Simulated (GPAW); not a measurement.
# MgSe (F-43m) in GPAW: single point with LDA

Aim: the single point of MgSe with LDA.

Everything below comes from runs of GPAW 26.7.0. Logs are shortened: lines on timing, memory, paths and dates and some standing lists are left out, and cuts for length are marked. The log counts tension as positive stress, the text compression.

## (1) Starting point

The structure is cubic, space group F-43m (No. 216). Conventional cell: a = 5.938 Å, b = 5.938 Å, c = 5.938 Å, α = 90.00°, β = 90.00°, γ = 90.00°. Around Se (site symmetry -43m) lie 4 Mg at 2.57 Å. Around Mg (site symmetry -43m) lie 4 Se at 2.57 Å.

The cell comes from a database or a generator and needn't be the stable form of this composition.

## (2) Single point, LDA

File run.py:

```python
import spglib
from ase import Atoms
from ase.dft.bandgap import bandgap
from ase.io import read, write
from ase.units import GPa
from gpaw import GPAW, PW

atoms = read('MgSe.cif')
cell, positions, numbers = spglib.find_primitive(
    (atoms.cell[:], atoms.get_scaled_positions(), atoms.numbers), symprec=1e-4)
atoms = Atoms(numbers, cell=cell, scaled_positions=positions, pbc=True)

calc = GPAW(mode=PW(600),
            xc='LDA',
            kpts={'size': (6, 6, 6), 'gamma': True},
            occupations={'name': 'fermi-dirac', 'width': 0.05},
            nbands=16,
            maxiter=120,
            txt='gpaw.txt')
atoms.calc = calc
energy = atoms.get_potential_energy()
forces = atoms.get_forces()
stress = atoms.get_stress()
calc.write('gs.gpw')
write('result.traj', atoms)
print(f'Energy: {energy:.6f} eV')
print('Forces (eV/A):')
print(forces.round(4))
print('Stress (GPa):', (stress / GPa).round(3))
print('Fermi level:', round(calc.get_fermi_level(), 4), 'eV')
print(f'Gap: {bandgap(calc)[0]:.4f} eV, direct: {bandgap(calc, direct=True)[0]:.4f} eV')
```

File MgSe.cif:

```cif
data_MgSe
_cell_length_a 5.93785539
_cell_length_b 5.93785539
_cell_length_c 5.93785539
_cell_angle_alpha 90.00000000
_cell_angle_beta 90.00000000
_cell_angle_gamma 90.00000000
_space_group_name_H-M_alt 'F-43m'
_space_group_name_Hall 'F -4 2 3'
_space_group_IT_number 216
loop_
_space_group_symop_operation_xyz
'x,y,z'
'y,-x,-z'
'-x,-y,z'
'-y,x,-z'
'x,-y,-z'
'y,x,z'
'-x,y,-z'
'-y,-x,z'
'z,x,y'
'-z,y,-x'
'z,-x,-y'
'-z,-y,x'
'-z,x,-y'
'z,y,x'
'-z,-x,y'
'z,-y,-x'
'y,z,x'
'-x,-z,y'
'-y,z,-x'
'x,-z,-y'
'-y,-z,x'
'x,z,y'
'y,-z,-x'
'-x,z,-y'
'x,y+1/2,z+1/2'
'y,-x+1/2,-z+1/2'
'-x,-y+1/2,z+1/2'
'-y,x+1/2,-z+1/2'
'x,-y+1/2,-z+1/2'
'y,x+1/2,z+1/2'
'-x,y+1/2,-z+1/2'
'-y,-x+1/2,z+1/2'
'z,x+1/2,y+1/2'
'-z,y+1/2,-x+1/2'
'z,-x+1/2,-y+1/2'
'-z,-y+1/2,x+1/2'
'-z,x+1/2,-y+1/2'
'z,y+1/2,x+1/2'
'-z,-x+1/2,y+1/2'
'z,-y+1/2,-x+1/2'
'y,z+1/2,x+1/2'
'-x,-z+1/2,y+1/2'
'-y,z+1/2,-x+1/2'
'x,-z+1/2,-y+1/2'
'-y,-z+1/2,x+1/2'
'x,z+1/2,y+1/2'
'y,-z+1/2,-x+1/2'
'-x,z+1/2,-y+1/2'
'x+1/2,y,z+1/2'
'y+1/2,-x,-z+1/2'
'-x+1/2,-y,z+1/2'
'-y+1/2,x,-z+1/2'
'x+1/2,-y,-z+1/2'
'y+1/2,x,z+1/2'
'-x+1/2,y,-z+1/2'
'-y+1/2,-x,z+1/2'
'z+1/2,x,y+1/2'
'-z+1/2,y,-x+1/2'
'z+1/2,-x,-y+1/2'
'-z+1/2,-y,x+1/2'
'-z+1/2,x,-y+1/2'
'z+1/2,y,x+1/2'
'-z+1/2,-x,y+1/2'
'z+1/2,-y,-x+1/2'
'y+1/2,z,x+1/2'
'-x+1/2,-z,y+1/2'
'-y+1/2,z,-x+1/2'
'x+1/2,-z,-y+1/2'
'-y+1/2,-z,x+1/2'
'x+1/2,z,y+1/2'
'y+1/2,-z,-x+1/2'
'-x+1/2,z,-y+1/2'
'x+1/2,y+1/2,z'
'y+1/2,-x+1/2,-z'
'-x+1/2,-y+1/2,z'
'-y+1/2,x+1/2,-z'
'x+1/2,-y+1/2,-z'
'y+1/2,x+1/2,z'
'-x+1/2,y+1/2,-z'
'-y+1/2,-x+1/2,z'
'z+1/2,x+1/2,y'
'-z+1/2,y+1/2,-x'
'z+1/2,-x+1/2,-y'
'-z+1/2,-y+1/2,x'
'-z+1/2,x+1/2,-y'
'z+1/2,y+1/2,x'
'-z+1/2,-x+1/2,y'
'z+1/2,-y+1/2,-x'
'y+1/2,z+1/2,x'
'-x+1/2,-z+1/2,y'
'-y+1/2,z+1/2,-x'
'x+1/2,-z+1/2,-y'
'-y+1/2,-z+1/2,x'
'x+1/2,z+1/2,y'
'y+1/2,-z+1/2,-x'
'-x+1/2,z+1/2,-y'
loop_
_atom_site_label
_atom_site_type_symbol
_atom_site_symmetry_multiplicity
_atom_site_Wyckoff_symbol
_atom_site_fract_x
_atom_site_fract_y
_atom_site_fract_z
_atom_site_occupancy
Se1 Se 4 c 0.2500000000 0.2500000000 0.2500000000 1
Mg1 Mg 4 a 0.0000000000 0.0000000000 0.0000000000 1
```

Potentials or basis: the program's PAW data sets (release 1.2.1) made for this functional, pw.

Run with:

```bash
> OMP_NUM_THREADS=1 python run.py
```

gpaw.txt:

```text
__  _  _
 | _ |_)|_||  |
 |__||  | ||/\| - 26.7.0

Input parameters:
  mode=PW(ecut=600.0),
  kpts=MonkhorstPack(size=(6, 6, 6), gamma=True),
  maxiter=120,
  nbands=16,
  occupations=Occupations(name='fermi-dirac', width=0.05),
  xc=XC(name='LDA')

Diagonalizing LCAO Hamiltonian
Converting LCAO to pw mode

           Se

       Mg

Atoms  # Å, Bohr magnetons
|   | symbol |        x |        y |        z |    initial magnetic moments |
|---|--------|----------|----------|----------|-----------------------------|
| 0 |     Se | 1.484464 | 1.484464 | 1.484464 | ( 0.0000,  0.0000,  0.0000) |
| 1 |     Mg | 0.000000 | 0.000000 | 0.000000 | ( 0.0000,  0.0000,  0.0000) |

Unit cell  # Å
| periodic |        x |        y |        z |  lengths |    angles |
|----------|----------|----------|----------|----------|-----------|
|      yes | 0.000000 | 2.968928 | 2.968928 | 4.198698 | 60.000000 |
|      yes | 2.968928 | 0.000000 | 2.968928 | 4.198698 | 60.000000 |
|      yes | 2.968928 | 2.968928 | 0.000000 | 4.198698 | 60.000000 |

Number of symmetries: 24
Symmetry operations  # r_c * U_cc + t_c -> r_c
|    | kind |            matrix            |
|----|------|------------------------------|
|  0 |  E   |  1, 0, 0,  0, 1, 0,  0, 0, 1 |
|  1 |  σ   |  1, 0, 0,  0, 0, 1,  0, 1, 0 |
|  2 |  σ   |  1, 0,-1,  0, 1,-1,  0, 0,-1 |
|  3 |  C3  |  1, 0,-1,  0, 0,-1,  0, 1,-1 |
|  4 |  C3  |  1,-1, 0,  0,-1, 1,  0,-1, 0 |
|  5 |  σ   |  1,-1, 0,  0,-1, 0,  0,-1, 1 |
|  6 |  σ   |  0, 1, 0,  1, 0, 0,  0, 0, 1 |
|  7 |  C3  |  0, 1, 0,  0, 0, 1,  1, 0, 0 |
|  8 |  C2  |  0, 1,-1,  1, 0,-1,  0, 0,-1 |
|  9 |  S4  |  0, 1,-1,  0, 0,-1,  1, 0,-1 |
| 10 |  C3  |  0, 0, 1,  1, 0, 0,  0, 1, 0 |
| 11 |  σ   |  0, 0, 1,  0, 1, 0,  1, 0, 0 |
| 12 |  S4  |  0, 0,-1,  1, 0,-1,  0, 1,-1 |
| 13 |  C3  |  0, 0,-1,  0, 1,-1,  1, 0,-1 |
| 14 |  S4  |  0,-1, 1,  1,-1, 0,  0,-1, 0 |
| 15 |  C2  |  0,-1, 1,  0,-1, 0,  1,-1, 0 |
| 16 |  C3  |  0,-1, 0,  1,-1, 0,  0,-1, 1 |
| 17 |  S4  |  0,-1, 0,  0,-1, 1,  1,-1, 0 |
| 18 |  S4  | -1, 1, 0, -1, 0, 1, -1, 0, 0 |
| 19 |  C3  | -1, 1, 0, -1, 0, 0, -1, 0, 1 |
| 20 |  C3  | -1, 0, 1, -1, 1, 0, -1, 0, 0 |
| 21 |  S4  | -1, 0, 1, -1, 0, 0, -1, 1, 0 |
| 22 |  σ   | -1, 0, 0, -1, 1, 0, -1, 0, 1 |
| 23 |  C2  | -1, 0, 0, -1, 0, 1, -1, 1, 0 |

BZ-sampling:
  Number of BZ points: 216
  Number of IBZ points: 16

  Monkhorst-Pack size: [6, 6, 6]
  Monkhorst-Pack shift: [0.08333333333333333, 0.08333333333333333, 0.08333333333333333]

K-points  # in reciprocal-cell coordinates
|     |                                coordinates |     weight |
|-----|--------------------------------------------|------------|
|   0 | (  0.00000000,   0.00000000,   0.00000000) | 0.00462963 |
|   1 | (  0.16666667,   0.16666667,   0.00000000) | 0.02777778 |
|   2 | (  0.16666667,   0.16666667,   0.16666667) | 0.03703704 |
|   3 | (  0.33333333,   0.16666667,   0.16666667) | 0.05555556 |
|   4 | (  0.33333333,   0.33333333,  -0.33333333) | 0.05555556 |
|   5 | (  0.33333333,   0.33333333,   0.00000000) | 0.02777778 |
|   6 | (  0.33333333,   0.33333333,   0.16666667) | 0.11111111 |
|   7 | (  0.33333333,   0.33333333,   0.33333333) | 0.03703704 |
|   8 | (  0.50000000,   0.33333333,  -0.33333333) | 0.11111111 |
|   9 | (  0.50000000,   0.33333333,  -0.16666667) | 0.05555556 |
| ... |                                            |            |
|  15 | (  0.50000000,   0.50000000,   0.50000000) | 0.01851852 |

Plane wave coefficients: 1807
Cutoff: 600.0 eV

Spin-components: 1 (collinear spins)
Bands:           16
Projectors:      10
Spin-degeneracy: 2
Datatype:        complex128

Parallelization:
  kpt:    1
  domain: 1
  band:   1

Density:
  Valence electrons: 16.0
  Components: 1
  Grid points: [24 24 24]
  Charge: 0.0  # |e|

Potential:
  Grid points: [24 24 24]

species:
  Se:
    name:    Selenium
    Z:       34.0
    valence: 6
    core:    28
    charge:  0.0  # [|e|]
    compensation charges:
      type: gauss
      rc: 0.27  # [Å]
      lmax: 2
    cutoffs:
      filter: 1.77  # [Å]
      core: 2.67  # [Å]
    projectors
    | kind |    occ | energy [eV] | rcut [Å] |
    |------|--------|-------------|----------|
    |   4s |  2.000 |     -17.472 |    0.847 |
    |   4p |  4.000 |      -6.656 |    1.005 |
    |    s |        |       9.739 |    0.847 |
    |    p |        |      20.555 |    1.005 |
    |    d |        |       0.000 |    0.847 |

    Using partial waves for Se as LCAO basis

  Mg:
    name:    Magnesium
    Z:       12.0
    valence: 10
    core:    2
    charge:  0.0  # [|e|]
    compensation charges:
      type: gauss
      rc: 0.33  # [Å]
      lmax: 2
    cutoffs:
      filter: 1.86  # [Å]
      core: 0.54  # [Å]
    projectors
    | kind |    occ | energy [eV] | rcut [Å] |
    |------|--------|-------------|----------|
    |   2s |  2.000 |     -79.291 |    1.090 |
    |   3s |  2.000 |      -4.782 |    1.090 |
    |   2p |  6.000 |     -46.725 |    1.085 |
    |   3p |  0.000 |      -1.374 |    1.085 |
    |    d |        |       0.000 |    1.037 |

    Using partial waves for Mg as LCAO basis

Reference energy: -71444.403657  # eV

eigensolver:
  PPCG
  Converge bands: occupied
  niter=2

density mixing:
  MSR1-Mixer
  Pratt-step length: 0.05
  Maximum mixing coefficient: 0.75
  Old densities: 10
  SVD Regularization: 0.005
  Good broyden scale: 1.0
  Trust region scale: 1.0
  Backstep threshold: 4.0
  History deletion threshold: 6.0
  Fourier metric: weight=20.0, sigma=0.015

occupation numbers:
  Fermi-Dirac:
    width: 0.0500  # eV

poisson solver:
  ecut: 4800.0  # eV

xc functional:
  name: None

convergence criteria:
- Maximum [total energy] change in last 3 cyles: 0.0005 eV / valence electron
- Maximum integral of absolute [dens]ity change: 0.0001 electrons / valence electron
- Maximum integral of absolute [eigenst]ate change: 4e-08 eV^2 / valence electron
maximum number of iterations: 120

SCF iterations
|iter     | |      energy | eigst |  dens |
|---------|-|-------------|-------|-------|
|iter:   1| |   -8.849769 | -0.05 |       |
|iter:   2| |   -8.787956 | -2.16 | -1.12 |
|iter:   3| |   -8.527765 | -1.90 | -1.15 |
|iter:   4| |   -8.526975 | -3.43 | -1.80 |
|iter:   5| |   -8.526976c| -4.25 | -2.26 |
|iter:   6| |   -8.526980c| -5.77 | -3.41 |
|iter:   7| |   -8.526981c| -6.87 | -3.83 |
|iter:   8| |   -8.526981c| -7.64c| -4.87c|

Converged in 8 steps
Energy contributions relative to reference atoms: (reference = -71444.403657)

Energy contributions:
  Kinetic:           9.356047
  Coulomb:          -8.513753
  Zero:             -0.076232
  External:          0.000000
  Xc:               -9.293043
  Entropy:          -0.000000
  Spinorbit:         0.000000
  ----------------------------
  Free energy:      -8.526981
  Extrapolated:     -8.526981

dipole moment: (-11.811059, -11.811059, -11.811059)  # |e|*Ang

Fermi level: 2.782
Eigenvalues  # (at kpt = [0.000, 0.000, 0.000])
| band index |      eig [eV] | occ [0-2] |
|------------|---------------|-----------|
|          0 |       -71.988 |     2.000 |
|          1 |       -39.436 |     2.000 |
|          2 |       -39.436 |     2.000 |
|          3 |       -39.436 |     2.000 |
|          4 |        -9.890 |     2.000 |
|          5 |         1.787 |     2.000 |
[... 8 lines left out ...]
|         14 |        13.242 |     0.000 |
|         15 |        14.172 |     0.000 |

Gap: 2.410 eV
Transition (v -> c):
  (s=0, k=0, n=7, [0.00, 0.00, 0.00]) -> (s=0, k=0, n=8, [0.00, 0.00, 0.00])
No difference between direct/indirect transitions

Forces  # eV/Ang
|        x |        y |       z |
|----------|----------|---------|
|  0.00000 | -0.00000 | 0.00000 |  # Se   0
| -0.00000 |  0.00000 | 0.00000 |  # Mg   1

Stress tensor  # eV/Ang^3
|         x |         y |         z |
|-----------|-----------|-----------|
|  0.009926 | -0.000000 | -0.000000 |
| -0.000000 |  0.009926 |  0.000000 |
| -0.000000 |  0.000000 |  0.009926 |

# Writing to gs.gpw (mode='')
```

Wall time 8 s (1 thread of Intel Xeon at 2.60GHz (Ice Lake), shared host); peak memory 0.15 GiB.

What came out:

| Item | Value |
| --- | --- |
| Free energy | -8.5270 eV |
| Pressure | -1.6 GPa |
| Band gap on the k mesh | 2.41 eV, direct |

Caveat: the cutoff is short for stress and forces, so pressures can be off by a GPa or more.
